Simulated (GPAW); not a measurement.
Runs of GPAW 26.7.0 on Zr. Symmetry: P6_3/mmc, No. 194, hexagonal system. The conventional cell has a = 3.232 Å, b = 3.232 Å, c = 5.147 Å, α = 90.00°, β = 90.00°, γ = 120.00°. Zr (site symmetry -6m2) has 12 Zr at 3.18 to 3.23 Å as nearest neighbours. 

| task | level | potentials or basis | cell | smearing | optimizer | fmax | max steps | convergence | eigensolver | gap on the mesh (eV) | pressure (GPa) | relaxed volume (Å³/atom) |
| --- | --- | --- | --- | --- | --- | --- | --- | --- | --- | --- | --- | --- |
| relaxation of cell and atoms | PBEsol+D4 | PAW data sets generated in the run's folder for this functional, pw | relaxed | fermi-dirac 0.05 eV | FIRE | 0.01 eV/Å | 40 | density=1e-05 forces=0.0001 | - | none | 0.0 | 22.21 |
| single point | PBE | GPAW PAW data sets (gpaw-data 1.2.1), pw | as given | gaussian 0.028 eV | - | - | - | - | - | none | 0.2 | - |
| single point | PBE | GPAW PAW data sets (gpaw-data 1.2.1), pw | as given | gaussian 0.027 eV | - | - | - | - | - | none | 0.2 | - |
| relaxation of cell and atoms | RPBE+D3(BJ) | the program's PAW data sets (release 1.2.1) made for this functional, pw | relaxed | fermi-dirac 0.05 eV | LBFGS | 0.01 eV/Å | 40 | density=1e-05 forces=0.0001 | - | none | 0.0 | 17.34 |
| single point | RPBE | the program's PAW data sets (release 1.2.1) made for this functional, pw | as given | gaussian 0.1 eV | - | - | - | - | - | none | 2.5 | - |
| relaxation of cell and atoms | BLYP+D4 | PAW data sets generated in the run's folder for this functional, pw | relaxed | fermi-dirac 0.05 eV | BFGS | 0.02 eV/Å | 60 | density=1e-05 forces=0.0001 | davidson | none | -0.1 | (a) |

Alike in all rows: no spin polarisation; k mesh 9 × 9 × 5; cutoff (eV) 600.

Problem. Fill in the values left out.

Solution. (a) 23.42.

Caveats: the real-space grid changes only in steps as the cell moves (some runs); pairwise dispersion overbinds metals, which lowers pressure and volume (some runs); the volume moved by over 15 % at a fixed basis, so the end points are rough (some runs); the volume moved by -26 % from the deposited cell, more than functionals usually miss (some runs).

A k mesh can miss the band edges, and the runs leave out spin-orbit coupling on Zr.

A gap of «none» marks a metal or a gap under the smearing width.

Wall time of the runs with 2 atoms in the input: PBE single point (2 runs), 21 s each; RPBE single point, 22 s; RPBE+D3(BJ) cell relaxation, 2.5 min; BLYP+D4 cell relaxation, 2.9 min; PBEsol+D4 cell relaxation, 5.8 min. They ran on one thread of Arm Neoverse V2. Each time covers all that its run computed. The hosts were shared with other jobs, which can slow a run.
